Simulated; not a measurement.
The elements of this relaxed crystal are hidden behind letters.

```
lattice vectors (Å)
   4.0430    0.0000    0.0000
  -2.0215    3.5013    0.0000
   0.0000    0.0000    4.9050
fractional positions
X 0.0000 0.0000 0.0000
X 0.3333 0.6667 0.6476
X 0.6667 0.3333 0.3524
Z 0.3333 0.6667 0.1465
Z 0.6667 0.3333 0.8535
```

Computed with DFT PBE, scalar-relativistic, plane waves, PAW. Plane waves to 420 eV, a 12×12×8 mesh through Γ for the 5-atom cell and 0.10 eV Gaussian smearing; no spin polarisation.

| Quantity | Value |
| --- | --- |
| Space group | P-3m1 (No. 164) |
| Conventional cell | a = 4.043 Å, c = 4.905 Å |
| Volume per atom | 13.89 Å³ |
| Density | 4.74 g/cm³ |
| Formation energy | −0.61 eV/atom |
| Gap on the 12×12×8 mesh of the 5-atom cell | 0 eV (a metal) |

Energies are uncorrected and count from the elements' standard states at the same level.

Task: X is a p-block element of period 3 and Z is a d-block element of period 4. Which elements are they?

Result: X = Al, Z = Ni, so the formula is Al3Ni2. Density times volume gives a mean mass of 4.74 × 13.89/1.6605 = 39.6 u per atom, and this set has 39.7 u. Al on a site of symmetry -3m is surrounded by 6 Ni at 2.44 Å and 6 Al at 2.90 Å; Al on a site of symmetry 3m is surrounded by 5 Ni at 2.45–2.54 Å and 6 Al at 2.75–2.90 Å; around Ni lie 8 Al at 2.44–2.54 Å and 3 Ni at 2.74 Å. Other sets within the hints have nearly the same mass, so mass alone doesn't settle it; this one was computed.

Trial moments died out on the coarse mesh, so the last step has no spin; another magnetic start might hold. A later test with randomly moved atoms came back to the same energy, though modes that don't fit the test's cell weren't probed.

Wall times with 5 atoms in the input, where recorded: PBE single point, 10 s; PBE cell relaxation (2 runs), 30 to 60 s each. They ran on one thread of Arm Neoverse V1. Launch command: `dft run input.yaml --threads 1 --pin off --max-ram 2560MiB --backend cpu --events-out ev --progress --plain --runs-dir out`. Each time covers all that its run computed. The hosts were shared with other jobs. The program was a development build.
